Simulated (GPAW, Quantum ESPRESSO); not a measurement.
# B K ELNES/XANES of BN (P6_3/mmc) from DFT

Aim: the B K edge of BN (P6_3/mmc) by two routes, a Lanczos recursion (XSpectra) and a sum over empty bands (GPAW), to see which features are robust.

Calculated with Quantum ESPRESSO 7.5; core-hole supercells, plane-wave PAW LDA (first program; GPAW 26.7.0 follows as the second).

An experiment to compare with: “Outstanding Thermal Conductivity of Single Atomic Layer Isotope-Modified Boron Nitride” (2020, arxiv:2008.00443). The in-plane thermal conductivity of suspended one- to three-layer hexagonal boron nitride enriched in boron-10 or boron-11 was measured near room temperature by the optothermal Raman technique. Raman, X-ray absorption and electron diffraction were used to characterise the exfoliated sheets and their parent crystals. It reports B K-edge features by NEXAFS at 55 deg incidence on isotopically pure and natural BN, same position in all; the values are set beside the results at the end.

The database entry behind the starting cell differs from later determinations by our own check (about 0.3 % short, minor phase), so it need not match the best structure at ambient conditions.

**1. The starting structure**

The structure is hexagonal, space group P6_3/mmc (No. 194). The conventional cell has a = 2.498 Å, b = 2.498 Å, c = 6.636 Å, α = 90.00°, β = 90.00°, γ = 120.00°. Nearest to N lie 3 B at 1.44 Å. Nearest to B lie 3 N at 1.44 Å. Farther neighbours and most contacts between anions are not listed.

**2. Ground state of the crystal (Quantum ESPRESSO)**

A plain self-consistent run shows whether there is a gap, which decides the set-up of the core-hole run.

scf.in

```
&control
   calculation='scf', prefix='x', pseudo_dir='../pp', outdir='tmp', tprnfor=.true.
/
&system
   ibrav=0, nat=4, ntyp=3, nbnd=12
   ecutwfc=57, ecutrho=370
   occupations='smearing', smearing='mv', degauss=0.015
/
&electrons
   conv_thr=4.0e-08, electron_maxstep=120
   mixing_beta=0.5
/
ATOMIC_SPECIES
N 1.0 N.lda-n-kjpaw.UPF
B3 1.0 B.lda-n-kjpaw.UPF
B 1.0 B.lda-n-kjpaw.UPF
CELL_PARAMETERS angstrom
  2.49824000 0.00000000 0.00000000
  -1.24912000 2.16353930 0.00000000
  0.00000000 0.00000000 6.63570000
ATOMIC_POSITIONS crystal
N    0.66666667 0.33333333 0.25000000
N    0.33333333 0.66666667 0.75000000
B3   0.66666667 0.33333333 0.75000000
B    0.33333333 0.66666667 0.25000000
K_POINTS automatic
12 12 4 0 0 0
```

N.lda-n-kjpaw.ld1.in

```
&input
   title='N', zed=7., rel=1, iswitch=3, dft='PZ',
   config='[He] 2s2 2p3'
/
&inputp
   file_pseudopw='N.lda-n-kjpaw.UPF', author='',
   lpaw=.true.,
   pseudotype=3,
   lloc=-1,
   rcloc=1.2,
   which_augfun='PSQ',
   rmatch_augfun_nc=.true.,
   nlcc=.true.,
   new_core_ps=.true.,
   rcore=0.7,
   tm=.true.,
   lgipaw_reconstruction=.true., use_paw_as_gipaw=.true.
/
4
2S  1  0  2.00  0.00  1.00  1.30  0.0
2S  1  0  0.00  2.00  1.00  1.30  0.0
2P  2  1  3.00  0.00  0.90  1.35  0.0
2P  2  1  0.00  0.05  0.90  1.35  0.0
```

B.lda-n-kjpaw.ld1.in

```
&input
   title='B', zed=5., rel=1, iswitch=3, dft='PZ',
   config='[He] 2s2 2p1'
/
&inputp
   file_pseudopw='B.lda-n-kjpaw.UPF', author='',
   lpaw=.true.,
   pseudotype=3,
   lloc=-1,
   rcloc=1.2,
   which_augfun='PSQ',
   rmatch_augfun_nc=.true.,
   nlcc=.true.,
   new_core_ps=.true.,
   rcore=0.9,
   tm=.true.,
   lgipaw_reconstruction=.true., use_paw_as_gipaw=.true.
/
4
2S  1  0  2.00  0.00  1.00  1.20  0.0
2S  1  0  0.00  3.00  1.00  1.20  0.0
2P  2  1  1.00  0.00  1.00  1.40  0.0
2P  2  1  0.00  1.50  1.00  1.40  0.0
```

On the command line:

```sh
$ OMP_NUM_THREADS=1 mpirun --oversubscribe --bind-to none -np 4 pw.x -nk 4 -in scf.in > scf.out
```

The program printed:

```text
     [... banner and references ...]
using ibrav=0 with symmetry is DISCOURAGED, use correct ibrav instead

     G-vector sticks info
     --------------------

     Using Slab Decomposition

     bravais-lattice index     =            0
     lattice parameter (alat)  =       4.7210  a.u.
     unit-cell volume          =     242.0373 (a.u.)^3
     number of atoms/cell      =            4
     number of atomic types    =            3
     number of electrons       =        16.00
     number of Kohn-Sham states=           12
     kinetic-energy cutoff     =      57.0000  Ry
     charge density cutoff     =     370.0000  Ry
     scf convergence threshold =      4.0E-08
     mixing beta               =       0.5000
     number of iterations used =            8  plain     mixing
     Exchange-correlation= SLA  PZ   NOGX NOGC
                           (   1   1   0   0   0   0   0)

     celldm(1)=   4.720989  celldm(2)=   0.000000  celldm(3)=   0.000000
     celldm(4)=   0.000000  celldm(5)=   0.000000  celldm(6)=   0.000000

     crystal axes: (cart. coord. in units of alat)
               a(1) = (   1.000000   0.000000   0.000000 )
               a(2) = (  -0.500000   0.866025   0.000000 )
               a(3) = (   0.000000   0.000000   2.656150 )

     reciprocal axes: (cart. coord. in units 2 pi/alat)
               b(1) = (  1.000000  0.577350 -0.000000 )
               b(2) = (  0.000000  1.154701  0.000000 )
               b(3) = (  0.000000 -0.000000  0.376485 )

     ../pp/N.lda-n-kjpaw.UPF
     Pseudo is Projector augmented-wave + core cor, Zval =  5.0
     Shape of augmentation charge: PSQ
     Using radial grid of 1085 points,  4 beta functions with:
                l(1) =   0
                l(2) =   0
                l(3) =   1
                l(4) =   1
     Q(r) pseudized with 0 coefficients

     ../pp/B.lda-n-kjpaw.UPF
     Pseudo is Projector augmented-wave + core cor, Zval =  3.0
     Shape of augmentation charge: PSQ
     Using radial grid of 1059 points,  4 beta functions with:
                l(1) =   0
[...]
Q(r) pseudized with 0 coefficients

     ../pp/B.lda-n-kjpaw.UPF
     Pseudo is Projector augmented-wave + core cor, Zval =  3.0
     Shape of augmentation charge: PSQ
     Using radial grid of 1059 points,  4 beta functions with:
[...]
l(2) =   0
                l(3) =   1
                l(4) =   1
     Q(r) pseudized with 0 coefficients

     atomic species   valence    mass     pseudopotential
     N                 5.00     1.00000     N ( 1.00)
     B3                3.00     1.00000     B ( 1.00)
     B                 3.00     1.00000     B ( 1.00)

     12 Sym. Ops. (no inversion) found ( 6 have fractional translation)

   Cartesian axes

     site n.     atom                  positions (alat units)
         1        N      tau(   1) = (   0.5000000   0.2886751   0.6640375  )
         2        N      tau(   2) = (  -0.0000000   0.5773503   1.9921124  )
         3        B3     tau(   3) = (   0.5000000   0.2886751   1.9921124  )
         4        B      tau(   4) = (  -0.0000000   0.5773503   0.6640375  )

     number of k points=    57  Marzari-Vanderbilt smearing, width (Ry)=  0.0150
                       cart. coord. in units 2pi/alat
        k(    1) = (   0.0000000   0.0000000   0.0000000), wk =   0.0034722
        k(    2) = (   0.0000000   0.0000000   0.0941212), wk =   0.0069444
        k(    3) = (   0.0000000   0.0000000  -0.1882424), wk =   0.0034722
        k(    4) = (   0.0000000   0.0962250   0.0000000), wk =   0.0208333
        k(    5) = (   0.0000000   0.0962250   0.0941212), wk =   0.0416667
[...]
k(   55) = (   0.3333333   0.5773503   0.0000000), wk =   0.0069444
        k(   56) = (   0.3333333   0.5773503   0.0941212), wk =   0.0138889
        k(   57) = (   0.3333333   0.5773503  -0.1882424), wk =   0.0069444
[...]
estimated scf accuracy    <       0.00000151 Ry

     iteration #  7     ecut=    57.00 Ry     beta= 0.50
     Davidson diagonalization with overlap
     ethr =  9.45E-09,  avg # of iterations =  3.1

     negative rho (up, down):  2.169E-03 0.000E+00

     total energy              =     -77.20660664 Ry
     estimated scf accuracy    <       0.00000079 Ry

     iteration #  8     ecut=    57.00 Ry     beta= 0.50
     Davidson diagonalization with overlap
     ethr =  4.93E-09,  avg # of iterations =  1.9

     negative rho (up, down):  2.174E-03 0.000E+00

     total energy              =     -77.20660668 Ry
     estimated scf accuracy    <       0.00000006 Ry

     iteration #  9     ecut=    57.00 Ry     beta= 0.50
     Davidson diagonalization with overlap
     ethr =  3.56E-10,  avg # of iterations =  2.1

     negative rho (up, down):  2.172E-03 0.000E+00

     End of self-consistent calculation

          k = 0.0000 0.0000 0.0000 (  1747 PWs)   bands (ev):

   -13.1577 -12.8418  -1.8885   0.3278   3.1683   3.1683   3.2061   3.2061
     9.4383  14.5392  16.0599  16.0599

          k = 0.0000 0.0000 0.0941 (  1758 PWs)   bands (ev):

   -13.1141 -12.8910  -1.6200  -0.0769   3.1739   3.1739   3.2005   3.2005
    10.1586  13.6738  16.0782  16.0784

          k = 0.0000 0.0000-0.1882 (  1770 PWs)   bands (ev):

   -13.0053 -13.0053  -0.9118  -0.9118   3.1871   3.1871   3.1871   3.1871
    11.8611  11.8611  16.1230  16.1231

          k = 0.0000 0.0962 0.0000 (  1759 PWs)   bands (ev):

   -13.0209 -12.7099  -1.6991   0.4975   2.6168   2.6498   2.9029   2.9450
     9.6826  14.4628  15.9101  16.1062

          k = 0.0000 0.0962 0.0941 (  1762 PWs)   bands (ev):

   -12.9779 -12.7582  -1.4331   0.0959   2.6232   2.6482   2.9091   2.9388
    10.3848  13.7227  15.9542  16.0888

          k = 0.0000 0.0962-0.1882 (  1772 PWs)   bands (ev):

[...]
k = 0.0000 0.1925 0.0000 (  1754 PWs)   bands (ev):

[...]
k = 0.0000 0.1925-0.1882 (  1774 PWs)   bands (ev):

[...]
k = 0.0000 0.2887-0.1882 (  1774 PWs)   bands (ev):

[...]
k = 0.0000 0.3849-0.1882 (  1752 PWs)   bands (ev):

[...]
k = 0.0000-0.5774 0.0000 (  1756 PWs)   bands (ev):

[...]
k = 0.0000-0.5774 0.0941 (  1760 PWs)   bands (ev):

[...]
k = 0.0000-0.5774-0.1882 (  1768 PWs)   bands (ev):

[...]
k = 0.2500 0.4330-0.1882 (  1750 PWs)   bands (ev):

[...]
k = 0.2500 0.5292 0.0941 (  1751 PWs)   bands (ev):

[...]
k = 0.2500 0.5292-0.1882 (  1752 PWs)   bands (ev):

[...]
k = 0.3333 0.5774 0.0000 (  1728 PWs)   bands (ev):

    -9.2580  -9.2580  -3.5963  -3.4281  -2.5742  -2.5742   4.3982   4.3982
     9.2378   9.2378  14.9105  17.5576

          k = 0.3333 0.5774 0.0941 (  1743 PWs)   bands (ev):

    -9.2578  -9.2578  -3.5723  -3.4533  -2.5781  -2.5781   4.4415   4.4415
     9.1217   9.1217  15.2335  17.8935

          k = 0.3333 0.5774-0.1882 (  1758 PWs)   bands (ev):

    -9.2576  -9.2576  -3.5135  -3.5134  -2.5820  -2.5820   4.4861   4.4862
     9.0072   9.0072  16.1418  16.1418

     the Fermi energy is     6.7595 ev

!    total energy              =     -77.20660670 Ry
     total all-electron energy =      -316.443097 Ry
     estimated scf accuracy    <          8.6E-10 Ry
     smearing contrib. (-TS)   =      -0.00000000 Ry
     internal energy E=F+TS    =     -77.20660670 Ry

     The total energy is F=E-TS. E is the sum of the following terms:
     one-electron contribution =     -15.31770813 Ry
     hartree contribution      =      16.37302459 Ry
     xc contribution           =     -17.55989627 Ry
     ewald contribution        =     -36.74426615 Ry
     one-center paw contrib.   =     -23.95776074 Ry

     convergence has been achieved in   9 iterations

     negative rho (up, down):  2.172E-03 0.000E+00

     Forces acting on atoms (cartesian axes, Ry/au):

     atom    1 type  1   force =     0.00000000    0.00000000    0.00000000
     atom    2 type  1   force =     0.00000000    0.00000000    0.00000000
     atom    3 type  2   force =     0.00000000    0.00000000    0.00000000
     atom    4 type  3   force =     0.00000000    0.00000000    0.00000000

     Total force =     0.000000     Total SCF correction =     0.000000

     XML data file, charge density, pseudopotentials, collected wavefunctions

=------------------------------------------------------------------------------=
   JOB DONE.
=------------------------------------------------------------------------------=
```

The job ended after 9.2 s (4 MPI ranks of Intel Xeon Platinum 8375C at 2.90GHz (Ice Lake), shared host; peak memory 0.07 GiB; 36 s of CPU time).

Absorbing atoms carry a label of their own (element plus a letter or digit), as the spectrum program needs them as separate species.

The mesh shows a gap of 4.10 eV, so the hole is first treated in a charged cell, without the excited electron.

**3. Spectrum without a core hole, B atom 3 (Quantum ESPRESSO)**

Without a hole the spectrum is the empty density of states of the right symmetry on the absorber, weighted by matrix elements. It needs only the small cell and serves as the baseline.

The absorber has 3 N at 1.44 Å (trigonal planar, site symmetry -6m2).

xspectra.in

```
&input_xspectra
   calculation='xanes_dipole', edge='K'
   prefix='x', outdir='tmp', xiabs=2, xe0=6.5363
   xonly_plot=.false., x_save_file='xanes.sav'
   xniter=3000, xcheck_conv=20, xerror=0.005
   xcoordcrys=.false., xepsilon(1)=1, xepsilon(2)=0, xepsilon(3)=0
/
&plot
   xnepoint=413, xemin=-10, xemax=45, terminator=.true., cut_occ_states=.true.
   xgamma=0.4
/
&pseudos
   filecore='../B.wfc'
/
&cut_occ
   cut_desmooth=0.1, cut_stepl=0.05, cut_stepu=0.05, cut_ierror=1e-5
/
10 10 4 0 0 0
```

On the command line:

```sh
$ OMP_NUM_THREADS=1 mpirun --oversubscribe --bind-to none -np 4 xspectra.x -nk 4 -in xspectra.in > xspectra.out
```

The program printed:

```text
     [... banner and references ...]
Reading input_file

     calculation: xanes_dipole

     xepsilon  [cartesian coordinates]:   1.000000   0.000000   0.000000

     xonly_plot: FALSE
        => complete calculation: Lanczos + spectrum plot

     filecore (core-wavefunction file): ../B.wfc

     main plot parameters:
        cut_occ_states: TRUE
        gamma_mode:  constant
        -> using xgamma [eV]:  0.40
        xemin [eV]: -10.00
        xemax [eV]:  45.00
        xnepoint:  413
        xe0 [eV]:   6.536300 (energy zero read in input file)

[...]
Results of STEP 1 successfully written in x_save_file
     x_save_file name:
     ->  xanes.sav
     x_save_file version:  2

     ... End STEP 1 ...

     ... Begin STEP 2 ...

     The spectrum is calculated using the following parameters:
        xe0 [eV]:    6.5363
        the occupied states are elimintate from the spectrum
        xemin [eV]: -10.00
        xemax [eV]:  45.00
        xnepoint:  413
        constant broadening parameter [eV]:    0.400
        Core level energy [eV]:  -188.0
         (from electron binding energy of neutral atoms in X-ray data booklet)

     Cross-section successfully written in xanes.dat

     ... End STEP 2 ...

                                END JOB XSpectra
```

The job ended after 55 s (4 MPI ranks; peak memory 0.08 GiB).

The B K spectrum, B atom 3, no core hole (energy from the lowest empty level; intensity scaled to a mean of 1 over the first 20 eV; the points at xe0, where the cut of filled states can leave a spike, are interpolated; polarised curves are means over the symmetry-equivalent atoms):

```tsv
E (eV)	isotropic	ε ⊥ c	ε ∥ c
-2.0	0.06	0.02	0.14
-1.0	0.11	0.02	0.30
0.0	0.47	0.02	1.35
1.0	1.09	0.03	3.21
2.0	0.76	0.04	2.19
3.0	0.61	0.06	1.71
4.0	0.37	0.09	0.93
5.0	0.48	0.18	1.08
6.0	0.62	0.50	0.86
7.0	1.30	1.36	1.17
8.0	1.62	1.73	1.40
9.0	1.14	1.06	1.32
10.0	0.92	0.91	0.93
11.0	1.48	1.53	1.39
12.0	1.11	0.94	1.44
13.0	1.12	1.33	0.72
14.0	1.18	1.33	0.87
15.0	1.00	1.18	0.63
16.0	1.39	1.74	0.68
17.0	1.40	1.80	0.60
18.0	0.80	0.90	0.62
19.0	0.65	0.68	0.57
20.0	0.58	0.64	0.48
21.0	0.88	1.05	0.54
22.0	1.41	1.83	0.57
23.0	2.32	3.16	0.66
24.0	1.69	2.29	0.51
25.0	1.58	2.07	0.58
26.0	1.08	1.36	0.54
27.0	0.62	0.67	0.53
28.0	0.52	0.34	0.87
29.0	0.63	0.37	1.14
30.0	0.50	0.28	0.94
31.0	0.73	0.32	1.54
32.0	0.69	0.35	1.39
```

Main maxima below 24 eV (height): 1.2 eV (1.12), 7.6 eV (1.75), 11.0 eV (1.49), 13.6 eV (1.47), 16.4 eV (1.59) and 23.2 eV (2.53). A K edge sees empty p states; at this planar three-fold site the curve for the electric vector normal to the plane peaks at 1.2 eV, where it is mainly π* that absorbs: that direction carries over 70 % of the weight there.

**4. Another broadening**

The final state's lifetime shortens with energy, so measured features broaden above the edge; the saved Lanczos coefficients are redrawn with a width that grows.

xspectra_plot.in

```
&input_xspectra
   calculation='xanes_dipole', edge='K'
   prefix='x', outdir='tmp', xiabs=2, xe0=6.5363
   xonly_plot=.true., x_save_file='xanes.sav'
   xniter=3000, xcheck_conv=20, xerror=0.005
   xcoordcrys=.false., xepsilon(1)=1, xepsilon(2)=0, xepsilon(3)=0
/
&plot
   xnepoint=413, xemin=-10, xemax=45, terminator=.true., cut_occ_states=.true.
   gamma_mode='variable', gamma_energy(1)=4, gamma_energy(2)=25, gamma_value(1)=0.3, gamma_value(2)=2.5
/
&pseudos
   filecore='../B.wfc'
/
&cut_occ
   cut_desmooth=0.1, cut_stepl=0.05, cut_stepu=0.05, cut_ierror=1e-5
/
10 10 4 0 0 0
```

On the command line:

```sh
$ OMP_NUM_THREADS=1 xspectra.x -in xspectra_plot.in > xspectra_plot.out
```

The program printed:

```text
     [... banner and references ...]
Reading input_file
     -------------------------------------------------------------------------

     calculation: xanes_dipole

     xonly_plot: TRUE
        => only the spectrum plot

     main plot parameters:
        cut_occ_states: TRUE
        gamma_mode:  variable
        -> first, constant up to point ( 4.00, 0.30) [eV]
        -> then, linear up to point (25.00, 2.50) [eV]
        -> finally, constant up to xemax
        xemin [eV]: -10.00
        xemax [eV]:  45.00
        xnepoint:  413
[...]
xemin [eV]: -10.00
        xemax [eV]:  45.00
        xnepoint:  413
        energy-dependent broadening parameter:
         -> first, constant up to point ( 4.00, 0.30) [eV]
         -> then, linear up to point (25.00, 2.50) [eV]
         -> finally, constant up to xemax
        Core level energy [eV]:  -188.0
         (from electron binding energy of neutral atoms in X-ray data booklet)

     Cross-section successfully written in xanes.dat

     -------------------------------------------------------------------------
                                END JOB XSpectra
     -------------------------------------------------------------------------
[key lines of the parts left out:]
Fermi level [eV]:   4.4862
```

Elapsed: 9.8 s, on 1 MPI rank; peak memory 0.06 GiB.

With a Lorentzian half width 0.3 eV up to 4 eV, rising linearly to 2.5 eV at 25 eV (counted from xe0, 2.1 eV below the zero used here), the maxima are 1.2 eV (1.24), 7.7 eV (1.40), 11.0 eV (1.20), 16.0 eV (1.14) and 23.5 eV (1.29).

**5. Supercell without a hole, the energy reference (Quantum ESPRESSO)**

The photon energy needs a difference of total energies, so the cell and mesh of the coming hole run are first run without a hole.

scf.in

```
&control
   calculation='scf', prefix='x', pseudo_dir='../pp', outdir='tmp', tprnfor=.true.
/
&system
   ibrav=0, nat=16, ntyp=2, nbnd=36
   ecutwfc=57, ecutrho=370
   occupations='fixed'
/
&electrons
   conv_thr=1.6e-07, electron_maxstep=120
   mixing_beta=0.5
/
ATOMIC_SPECIES
N 1.0 N.lda-n-kjpaw.UPF
B 1.0 B.lda-n-kjpaw.UPF
CELL_PARAMETERS angstrom
  4.99648000 0.00000000 0.00000000
  -2.49824000 4.32707861 0.00000000
  0.00000000 0.00000000 6.63570000
ATOMIC_POSITIONS crystal
N    0.33333333 0.16666667 0.25000000
N    0.33333333 0.66666667 0.25000000
N    0.83333333 0.16666667 0.25000000
N    0.83333333 0.66666667 0.25000000
N    0.16666667 0.33333333 0.75000000
N    0.16666667 0.83333333 0.75000000
N    0.66666667 0.33333333 0.75000000
N    0.66666667 0.83333333 0.75000000
B    0.33333333 0.16666667 0.75000000
B    0.33333333 0.66666667 0.75000000
B    0.83333333 0.16666667 0.75000000
B    0.83333333 0.66666667 0.75000000
B    0.16666667 0.33333333 0.25000000
B    0.16666667 0.83333333 0.25000000
B    0.66666667 0.33333333 0.25000000
B    0.66666667 0.83333333 0.25000000
K_POINTS automatic
4 4 3 0 0 0
```

On the command line:

```sh
$ OMP_NUM_THREADS=1 mpirun --oversubscribe --bind-to none -np 4 pw.x -nk 4 -in scf.in > scf.out
```

The program printed:

```text
     [... banner and references ...]
[banner, memory and clock lines left out]
Found identity + (  0.0000 -0.5000  0.0000) symmetry
     This is a supercell, fractional translations are disabled
     using ibrav=0 with symmetry is DISCOURAGED, use correct ibrav instead

     G-vector sticks info

     bravais-lattice index     =            0
     lattice parameter (alat)  =       9.4420  a.u.
     unit-cell volume          =     968.1492 (a.u.)^3
     number of atoms/cell      =           16
[...]
atom    2 type  1   force =    -0.00000000   -0.00000000    0.00000003
     atom    3 type  1   force =    -0.00000066    0.00000038   -0.00000003
[...]
atom   15 type  2   force =     0.00000000   -0.00000000   -0.00000003
     atom   16 type  2   force =     0.00000011    0.00000006    0.00000001

     Total force =     0.000002     Total SCF correction =     0.000006
     SCF correction compared to forces is large: reduce conv_thr to get better values

     XML data file, charge density, pseudopotentials, collected wavefunctions
[key lines of the parts left out:]
!    total energy              =    -308.82639740 Ry
convergence has been achieved in  10 iterations
```

Elapsed: 25 s, on 4 MPI ranks; peak memory 0.16 GiB.

Reference energy: -17221.710 eV with the cores included.

[end of part 1 of 6]

[Banner, clock and machine lines of the logs are left out without a mark of their own.]

[Logs are printed without paths, hosts, clocks, repeated set-up lines and the standing remarks that a program may print on its own settings, such as how far it seeks lower states.]

[Hosts, paths, dates, database ids (printed as entryN), source tags and the programs' standing remarks are cut or masked in the printed files.]

[Lists of maxima count a maximum above −3 eV only where it reaches 4 % of the highest in the window and stands out from its surroundings by 2 % of it (1.5 % where it reaches 55 %); shoulders and weaker maxima are passed over, and of the rest the first, up to two pre-edge ones and the few strongest are named.]
